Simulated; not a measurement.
The system is Ni.

```
Ni
1.0
     0.00000    1.73757    1.73757
     1.73757    0.00000    1.73757
     1.73757    1.73757    0.00000
Ni
1
Cartesian
  0.0000 0.0000 0.0000
```

Base run:

| Item | Value |
| --- | --- |
| Program | unnamed code |
| Functional | r2SCAN |
| Potentials or basis | all-electron LAPW, scalar-relativistic |
| Cutoff | 320 eV (chosen from the basis error) |
| Basis error allowed | 0.001 eV/atom |
| k mesh | 13 × 13 × 13 |
| Occupations | fermi-dirac, width 0.05 eV |
| Spin | collinear spin, ferromagnetic start |
| Starting moments | [1.0] μB |

Its results: pressure 0.2 GPa; net moment 0.71 μB per cell; site moments Ni +0.76 μB.

The run is repeated on the same cell with these changes: functional from r2SCAN to revPBE. What comes out?

Pressure 12.3 GPa; net moment 0.63 μB per cell; site moments Ni +0.66 μB.

Wall-clock times: revPBE band structure, 10 s; r2SCAN band structure, 25 s. They ran on 2 threads of Arm Neoverse V1. The times give a sense of scale, and aren't a controlled comparison. The hosts were shared with other jobs. The program was a development build.
